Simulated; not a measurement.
Ti2O: a phonon run with k mesh 1×1×1

Level of theory: DFT PBEsol, scalar-relativistic, plane waves, PAW.

Launched with:
```bash
dft run input.yaml --threads 1 --pin off --max-ram 3072MiB --backend cpu --events-out ev --progress --plain --runs-dir out
```

Input (bare energies are in eV):
```yaml
crystal:
  lattice:
    - [2.9533177977, 0.0, 0.0]
    - [-1.4766588989, 2.5576482383, 0.0]
    - [0.0, 0.0, 4.7292180358]
  atoms:
    - { symbol: Ti, position: [0.6666666667, 0.3333333333, 0.2620928277] }
    - { symbol: Ti, position: [0.3333333333, 0.6666666667, 0.7379071723] }
    - { symbol: O, position: [0.0, 0.0, 0.0] }
basis:
  ecutwfc: 420
kpoints:
  mp_grid: { grid: [1, 1, 1] }
hamiltonian:
  xc: pbesol
scf:
  occupations: { method: fermi_dirac, width: 0.15 }
  max_iter: 50
output:
  eigenvalues: true
phonons:
  method: dfpt
```

From the output:
```
--- Phonons (Γ-DFPT): 4 representative perturbations + reference, on 1 of 1 k-point (Σ response iterations 45) ---
  k mesh reduced under 1 symmetry operation, with k and −k counted as one. Each operation leaves every solved perturbation unchanged. A smaller set is not used because it would not reduce the number of displacements ...
  ASR residual: 4.502e-5 → 0.000e0 eV/Å²; symmetrization residual: 1.056e-5 eV/Å²
  ASR residual per site (eV/Å²): 2.86e-6 2.86e-6 4.50e-5
  Γ frequencies (cm⁻¹): -1134.21 -1134.21 -855.55 -537.75 -537.75 -201.38 0.00 0.00 0.00
  non-analytic LO–TO correction: not included (Born effective charges unavailable; polar crystals: no LO–TO splitting at Γ)
```

The run took 1.5 s on 1 thread of Arm Neoverse V2, on a shared host, peak memory 0.29 GiB.

Beside the reference run (Cutoff 420 eV, 18×18×10 k-points (Γ-centred), Fermi-Dirac smearing of 0.15 eV. No spin polarisation. Phonons by linear response, acoustic sum rule imposed.), the optical modes at Γ (cm⁻¹, by rank, not all listed, no LO field; i marks imaginary):
| setting | mode 1 | mode 3 | mode 4 | mode 6 |
| --- | --- | --- | --- | --- |
| reference run | 159 | 298 | 444 | 504 |
| k mesh 1×1×1 | 1134i | 856i | 538i | 201i |

In a metal, frequencies and elastic constants depend on the k mesh and the smearing, soft modes and shear constants most. Spin polarisation was left out, and a magnetic state may lie lower. A semilocal functional can close a gap that the real compound has.